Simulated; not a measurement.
**What strain does to GaGeTe (R-3m)**

A 6-atom cell of GaGeTe (R-3m) from a materials database, relaxed with r2SCAN+rVV10. Space group R-3m (No. 166), trigonal; a = 4.054 Å, c = 35.004 Å in the conventional setting, 27.68 Å³ an atom. Ga is surrounded by 1 Ge at 2.42 Å and 3 Te at 2.66 Å; Ge is surrounded by 1 Ga at 2.42 Å and 3 Ge at 2.47 Å; Te is surrounded by 3 Ga at 2.66 Å.

The axes x, y and z are those of this cell:
```xyz
6
Lattice="2.0271 1.1703 11.6681 -2.0271 1.1703 11.6681 0.0000 -2.3407 11.6681" Properties=species:S:1:pos:R:3 pbc="T T T"
Ga    0.0000    0.0000    8.8464
Ga    0.0000    0.0000   26.1579
Ge    0.0000    0.0000   11.2712
Ge    0.0000    0.0000   23.7331
Te    0.0000    0.0000    4.0789
Te    0.0000    0.0000   30.9254
```

Unstrained: r2SCAN gives a direct gap of 0.503 eV at T. The HSE06 gap is direct at T: 0.869 eV. Meshes: r2SCAN 8×8×8, HSE06 4×4×4. Strains are changes of length per length. After each strain the atoms were relaxed again with r2SCAN+rVV10 within the symmetry that the strain leaves, so tilts or polar shifts that break it weren't tested; points keep the names that they have in the unstrained zone. No spin polarisation and no zero-point or thermal motion.

Changes of the least gap in eV (an overlap counts as a negative gap):

| strain | volume change (%) | space group | r2SCAN | HSE06 |
| --- | --- | --- | --- | --- |
| biaxial -5.77 % in x and y, z held | -11.2 | R-3m | +0.237 | +0.211 |
| uniaxial +2.07 % along y | +2.1 | C2/m | -0.246 | -0.256 |
| uniaxial +1.62 % along z | +1.6 | R-3m | +0.115 | +0.120 |

Biaxial -5.77 % in x and y, z held. HSE06: the gap goes from 0.869 to 1.080 eV (+0.211 eV); it turns from direct (T) to indirect (T → (-0.107, 1/3, 1/3)).

Uniaxial +2.07 % along y, other directions held. HSE06: the gap goes from 0.869 to 0.613 eV (-0.256 eV).

Uniaxial +1.62 % along z, other directions held. HSE06: the gap goes from 0.869 to 0.989 eV (+0.120 eV).

Spin-orbit coupling is left out, which matters wherever the heavy atoms make up the band edges.

Where an edge lies off the special points, it is a point of the mesh or the k point where a search put PBE's edge or least direct gap, reused for the other functionals, whose own edges may lie a little apart.

Coordinates of k points refer to the reciprocal vectors of the primitive cell of the runs.

Wall time of the runs with 6 atoms in the input: r2SCAN single point (4 runs), 21 to 46 s each; HSE06 single point (4 runs), 3 to 4.7 min each. They ran on 4 threads of Arm Neoverse V1. Launch command: `dft run input.yaml --threads 4 --pin off --max-ram 4608MiB --backend cpu --events-out ev --progress --plain --runs-dir out`. This isn't a like-for-like benchmark. The hosts were shared, and the program was a development build.
